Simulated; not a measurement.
# NaCrO2 (R-3m): single point with PBE

Aim: the single point of NaCrO2 with PBE.

Everything below comes from runs of the program. Logs are shortened: lines on timing, memory, paths and dates and some standing lists are left out, and cuts for length are marked.

### 1 The crystal as given

Symmetry: R-3m, No. 166, trigonal system. Conventional cell: a = 2.991 Å, b = 2.991 Å, c = 15.762 Å, α = 90.00°, β = 90.00°, γ = 120.00°. Cr (site symmetry -3m) has 6 O at 2.02 Å as nearest neighbours. Na (site symmetry -3m) has 6 O at 2.34 Å as nearest neighbours. O (site symmetry 3m) is surrounded by 3 Cr at 2.02 Å.

The cell is a database's computed one.

### 2 Single point, PBE, collinear spin, ferromagnetic start

The input, input.yaml:

```yaml
crystal:
  lattice:
    - [1.4954021916, 0.8633708579, 5.2541103959]
    - [-1.4954021916, 0.8633708579, 5.2541103959]
    - [0.0, -1.7267417157, 5.2541103959]
  atoms:
    - { symbol: Cr, position: [0.0, 0.0, 0.0], spin: 3.0 }
    - { symbol: Na, position: [0.5, 0.5, 0.5] }
    - { symbol: O, position: [0.73280372, 0.73280372, 0.73280372] }
    - { symbol: O, position: [0.26719628, 0.26719628, 0.26719628] }
hamiltonian:
  xc: pbe
  pseudopotentials: { kind: paw }
magnetization:
  spin_polarized: true
kpoints:
  mp_grid: { grid: [10, 10, 10] }
scf:
  occupations: { method: gaussian, width: 0.1 }
output:
  forces: true
  stress: true
  eigenvalues: true
```

Potentials or basis: built-in PAW.

The run is started by

```console
> dft run input.yaml --threads 2 --pin off --max-ram 5632MiB --backend cpu --events-out ev --progress --plain --runs-dir out
```

The program printed:

```text
Warning: RAYON_NUM_THREADS=2 ignored (pool sized by the plan → 2); use --threads N
basis.fft_grid_basis auto: the FFT boxes are laid along the combinations [[1, 0, -1], [0, 1, -1], [0, 0, 1]] of the cell's own vectors, 2.991, 2.991 and 5.531 Å long. The dense box has 20×20×40 points. Along the cell's own vectors, as sized, it would have 40×40×40, 4.00 times as many. Of the 12 symmetry operations that the crystal satisfies within crystal.symmetry.tolerance (time reversal apart; of a slab, those that keep its plane) the dense box along the cell's own vectors carries 12, and the one as laid loses 8 of those. basis.fft_grid_basis: typed keeps the cell's own vectors: state it where this run's energies or levels are differenced outside the engine with another run's, or held beside a run that keeps those vectors.
Engine: dft, aarch64-unknown-linux-gnu
Pseudopotentials: kind: paw
Pseudopotential: Cr, paw, valence charge 14, recommended cutoff 420 eV (normal), Cr.paw
Pseudopotential: Na, paw, valence charge 9, recommended cutoff 420 eV (normal), Na.paw
Pseudopotential: O, paw, valence charge 6, recommended cutoff 420 eV (normal), O.paw
Functional definition: PBE
  parameter kappa = 0.804
  parameter beta = 0.06672455060314922
  exchange = pbe_x(kappa = kappa, mu = beta*pi^2/3)
  correlation = pbe_c(beta = beta)
Crystal: 4 atoms, lattice volume = 40.701 Å³
Basis set: ecut = 420 eV, 791 PW (Γ), FFT grids on a1−a3, a2−a3, a3, exchange–correlation on 40×40×80 points (8 copies of the dense FFT grid, shifted against one another)
Bands: 23, of which v1, the nominal top of the filled ones, is band 18 counted from 1 (17 counted from 0)
Symmetry: 12 space group operations
Space group: R-3m (ITA 166), of the structure as read, at distance tolerance 3.4e-5 Å
Magnetic group: BNS 166.97 (UNI 1327), of the structure as read, at distance tolerance 3.4e-5 Å
k-points: 116 of 1000
Non-local potential: Cr, projectors of the file, l = 0: 3, l = 1: 2, l = 2: 3, l = 3: 1
Non-local potential: Na, projectors of the file, l = 0: 3, l = 1: 2, l = 2: 1
Non-local potential: O, projectors of the file, l = 0: 2, l = 1: 2, l = 2: 1
PAW form: soft (Blöchl's): semilocal exchange-correlation on the pseudo side does not see the compensation charge
PAW one-centre angular grid: Cr, 590 points (default); XC on 64 Gauss nodes
PAW one-centre angular grid: Na, 110 points (default); XC on 64 Gauss nodes
PAW one-centre angular grid: O, 110 points (default); XC on 64 Gauss nodes
Initial density: superposition of atomic densities (chi_scale 0.1, normalization cell, long waves kept (reshape's long-wave potential 0.10 eV rms))
Starting moments: Σ|m| = 3 μB on 1 of 4 sites
Initial wavefunctions: pseudopotential atomic-orbital guess
Functional: x = pbe(κ = 0.804, μ = 0.2195149727645171), c = pbe(β = 0.06672455060314922)
SCF iter   1: F=—  HF=-6002.241112 eV  |F-HF|=—  |Δ(HF+E_count)|=         —  Δρ=5.21e-2 (↑5.21e-2 ↓4.51e-2)  dr2=1.88e0  dr2_m=3.53e-1  M=3.000 μB ∫|m|=3.051 μB  β_m=0.30  ethr=3.10e-3  ⟨swp⟩=4.6  Hψ=19160  notcnv=0
Mixer restart at iter 1: flushing history
preconditioner: auto → none  [insulator: Δε(μ)=0.836 eV  Ē_g=16.185 eV  σ=0.100 eV  W_gap=1.00  n_scr=16 (ndim 8)  ℏωp=29.1 eV  f_vac=0.000  D(μ)=0.00/eV (n_scr^D=0)  ε∞_Penn≈4.2]
SCF iter   2: F=—  HF=-6001.715485 eV  |F-HF|=—  |Δ(HF+E_count)|=   5.26e-1  Δρ=3.88e-2 (↑3.88e-2 ↓2.58e-2)  dr2=3.76e-1  dr2_m=2.27e-1  M=3.000 μB ∫|m|=3.068 μB  β_m=0.44  ethr=3.10e-3  ⟨swp⟩=2.2  Hψ=11191  notcnv=0  defer=165
SCF iter   3: F=—  HF=-6001.641605 eV  |F-HF|=—  |Δ(HF+E_count)|=   7.39e-2  Δρ=1.37e-2 (↑1.37e-2 ↓1.35e-2)  dr2=1.54e-1  dr2_m=3.00e-2  M=3.000 μB ∫|m|=3.049 μB  β_m=0.46  ethr=1.08e-3  ⟨swp⟩=2.0  Hψ=10822  notcnv=0  defer=165
SCF iter   4: F=—  HF=-6001.647575 eV  |F-HF|=—  |Δ(HF+E_count)|=   5.97e-3  Δρ=7.57e-3 (↑7.57e-3 ↓5.74e-3)  dr2=2.99e-2  dr2_m=5.98e-3  M=3.000 μB ∫|m|=3.054 μB  β_m=0.44  ethr=4.39e-4  ⟨swp⟩=2.1  Hψ=8483  notcnv=0  defer=165
SCF iter   5: F=—  HF=-6001.643595 eV  |F-HF|=—  |Δ(HF+E_count)|=   3.98e-3  Δρ=1.65e-3 (↑1.65e-3 ↓1.30e-3)  dr2=8.03e-4  dr2_m=5.47e-4  M=3.000 μB ∫|m|=3.047 μB  β_m=0.48  ethr=8.56e-5  ⟨swp⟩=2.3  Hψ=9930  notcnv=0  defer=181
SCF iter   6: F=—  HF=-6001.644078 eV  |F-HF|=—  |Δ(HF+E_count)|=   4.83e-4  Δρ=5.71e-4 (↑5.71e-4 ↓5.27e-4)  dr2=2.99e-5  dr2_m=9.86e-5  M=3.000 μB ∫|m|=3.045 μB  β_m=0.74  ethr=2.30e-6  ⟨swp⟩=2.0  Hψ=9350  notcnv=0  defer=182
SCF iter   7: F=—  HF=-6001.644199 eV  |F-HF|=—  |Δ(HF+E_count)|=   1.21e-4  Δρ=1.46e-4 (↑1.46e-4 ↓1.04e-4)  dr2=9.50e-6  dr2_m=4.83e-6  M=3.000 μB ∫|m|=3.042 μB  β_m=0.74  ethr=8.54e-8  ⟨swp⟩=2.0  Hψ=9396  notcnv=0  defer=182
SCF iter   8: F=—  HF=-6001.644199 eV  |F-HF|=—  |Δ(HF+E_count)|=   2.06e-7  Δρ=4.51e-5 (↑4.51e-5 ↓4.18e-5)  dr2=3.98e-7  dr2_m=5.91e-7  M=3.000 μB ∫|m|=3.041 μB  β_m=0.81  ethr=2.72e-8  ⟨swp⟩=2.0  Hψ=8230  notcnv=0  defer=182
SCF iter   9: F=—  HF=-6001.644199 eV  |F-HF|=—  |Δ(HF+E_count)|=   7.61e-8  Δρ=8.44e-6 (↑8.44e-6 ↓4.34e-6)  dr2=5.59e-8  dr2_m=4.93e-9  M=3.000 μB ∫|m|=3.041 μB  β_m=0.84  ethr=1.14e-9  ⟨swp⟩=2.0  Hψ=9338  notcnv=0  defer=182
SCF iter  10: F=-6001.644199 eV  HF=-6001.644199 eV  |F-HF|=6.37e-11  |Δ(HF+E_count)|=   1.02e-8  Δρ=6.63e-7 (↑5.47e-7 ↓6.63e-7)  dr2=2.55e-10  dr2_m=9.23e-11  M=3.000 μB ∫|m|=3.041 μB  ethr=1.60e-10  ⟨swp⟩=4.5  Hψ=18893  notcnv=0
SCF 1 converged in 10 iterations: F = -6001.644199 eV  dr2 = 2.55e-10
SCF converged after 10 iterations
Magnetization: 3.0000 μB (19.0000 up, 16.0000 down)
Absolute magnetization: 3.0430 μB (∫|ρ↑−ρ↓|, with the PAW one-centre terms)
Spin contamination: 0.0179 ħ² per cell (⟨S²⟩ above its minimum at these occupations)
Per-site moments (μB) at R_I (Å): [(2.4260508046384395, 0.832022754368431), (0.00017598464549707418, 0.9667414355735523), (0.025450963090874797, 0.832022754368431), (0.025450963090875113, 0.832022754368431)]
Free energy (F): -6001.644199 eV
Harris-Foulkes:  -6001.644199 eV  (|F-HF|=6.37e-11)
Internal energy: -6001.644199 eV  (E = F + TS)
E sigma→0 (E₀):  -6001.644199 eV
Fermi energy:    11.347063 eV
--- Per-component energies (eV) ---
  E_band       = -398.565938
  E_kinetic    = 814.406093
  E_local      = -3313.452688  (includes V_loc(G=0)·N_el)
  E_nonlocal   = 292.777086
  E_hartree    = 1287.816100
  E_xc         = -326.865766
  E_vxc        = -417.382614  (∫ρ·V_xc dr)
  E_paw        = -1775.341492  (= ΣΔE_a)
  E_vpaw       = -350.550534  (= ΣTr[D̂ρ^β])
  E_aug_tail   = 0.005167  (compensation charges beyond the density's cutoff)
  E_ewald      = -2980.988699
  E_smearing   = -0.000000  (= −TS)
  E_closure    = 0.000000  (closes the sum)
  Σ components = -6001.644199   (vs F -6001.644199, Δ=0.00e0)
--- Forces (eV/Å), atoms counted from 1 ---
  atom   1  Cr    -0.00000000     0.00000000    -0.00000000
  atom   2  Na    -0.00000000     0.00000000     0.00000000
  atom   3  O     -0.00000000    -0.00000000    -0.03996410
  atom   4  O      0.00000000     0.00000000     0.03996410
  max |Σ_I F_I| component: 6.94e-18 eV/Å
--- Stress (GPa, compression-positive) ---
        4.454417       0.000000       0.000000
        0.000000       4.454417      -0.000000
        0.000000      -0.000000       3.944021
  P = ⅓ Tr σ = 4.2843 GPa (42.843 kbar)
--- Band table (eV; the first three rows and the last of 232) ---
  k-point 0 ↑: bands = ["-62.2098", "-40.7325", "-33.5726", "-33.4872", "-33.4872", "-12.7249", "-12.5707", "-12.5707", "-8.9273", "-7.3907", "3.8967", "5.4406", "5.4406", "7.9579", "8.2498", "8.2498", "9.4851", "9.4851", "10.4541", "13.3573", "13.3573", "13.8718", "17.7451"]
  k-point 1 ↑: bands = ["-62.2081", "-40.7301", "-33.5696", "-33.5035", "-33.4908", "-12.7146", "-12.5996", "-12.5758", "-8.8188", "-7.4131", "4.0573", "5.2911", "5.5109", "7.5899", "7.9564", "8.0583", "9.6440", "9.7402", "10.4905", "13.0925", "13.3213", "14.3475", "18.1991"]
  k-point 2 ↑: bands = ["-62.2034", "-40.7238", "-33.5621", "-33.5458", "-33.5003", "-12.6888", "-12.6712", "-12.5892", "-8.5323", "-7.4669", "4.4642", "5.0393", "5.6844", "6.4076", "7.4831", "8.1041", "9.7358", "10.0943", "10.5627", "12.6670", "13.2650", "15.4696", "19.0305"]
  k-point 115 ↓: bands = ["-59.2375", "-40.7333", "-30.6086", "-30.5960", "-30.5960", "-12.7519", "-12.5713", "-12.5713", "-8.5800", "-7.5732", "5.2193", "6.0090", "6.0090", "6.7516", "8.2140", "8.2140", "12.6051", "12.6051", "13.3309", "14.7163", "14.7163", "15.9461", "17.2848"]
```

It took 6.6 s on 2 threads of Arm Neoverse V2, shared host; peak memory 0.44 GiB.

Results:

```yaml
Free_energy: -6001.6442 eV
Pressure: 4.3 GPa
Largest_force: 0.040 eV/Å
Band_gap_on_the_k_mesh: 1.33 eV, indirect (least direct gap 1.55 eV)
Net_moment: 3.00 μB per cell
Absolute_moment: 3.04 μB per cell
Site_moments: Cr +2.43; Na +0.00; O +0.03 μB
```

Forces in eV/Å, atoms in the order of the input:
```
Cr   0.000  0.000  0.000
Na   0.000  0.000  0.000
O    0.000  0.000 -0.040
O    0.000  0.000  0.040
```

Caveat: the pressure holds a Pulay correction of +0.6 GPa for the finite cutoff; a cell with one magnetic atom can't hold antiferromagnetic order, which such compounds often take.
